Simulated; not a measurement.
Runs of the program on SiO2. It takes space group P4_2/mnm (No. 136, tetragonal). The conventional cell has a = 4.233 Å, b = 4.233 Å, c = 2.693 Å, α = 90.00°, β = 90.00°, γ = 90.00°. Si (site symmetry mmm) has 6 O at 1.78 to 1.84 Å as nearest neighbours. Around O (site symmetry m2m) lie 3 Si at 1.78 to 1.84 Å. The cell comes from a database or a generator and needn't be the stable form of this composition.

```csv
task,level,cell,target pressure (GPa),gap on the mesh (eV),pressure (GPa),largest force (eV/Å)
projected density of states,PBEsol,as given,-,(c),(b),(d)
relaxation of cell and atoms,PBEsol,relaxed to 10 GPa,10,5.86,10.0,-
projected density of states,revPBE,as given,-,5.09,4.0,0.02
projected density of states,PBE,as given,-,5.03,(a),0.01
projected density of states,LDA,as given,-,5.01,-14.1,0.14
```

Alike in all rows: potentials or basis built-in PAW; no spin polarisation; k mesh 6 × 6 × 10; cutoff (eV) 420; smearing fermi-dirac 0.05 eV.

Estimate the missing entries.

(a) -0.1; (b) -6.7; (c) 4.98; (d) 0.04.

Caveats: the PAW data sets come from PBE, with cores solved anew for the run's functional, which leaves a small shift of forces and pressure (some runs); the density of states is complete only up to the lowest level of the last band computed (some runs); the plane-wave basis is chosen anew once the cell has moved, so the energies of steps on either side of that aren't comparable (some runs).

A k mesh can miss the band edges.

Time and hardware: 5 timed runs behind this (inputs of 6 atoms) took 6.8 to 12 s of wall time each (median 8.3 s), on 2 threads of Intel Xeon Platinum 8488C (Sapphire Rapids). Among them: PBEsol cell relaxation, 12 s. Launch command: `dft run input.yaml --threads 2 --pin off --max-ram 5632MiB --backend cpu --events-out ev --progress --plain --runs-dir out`. The hosts were shared, and the program was a development build.
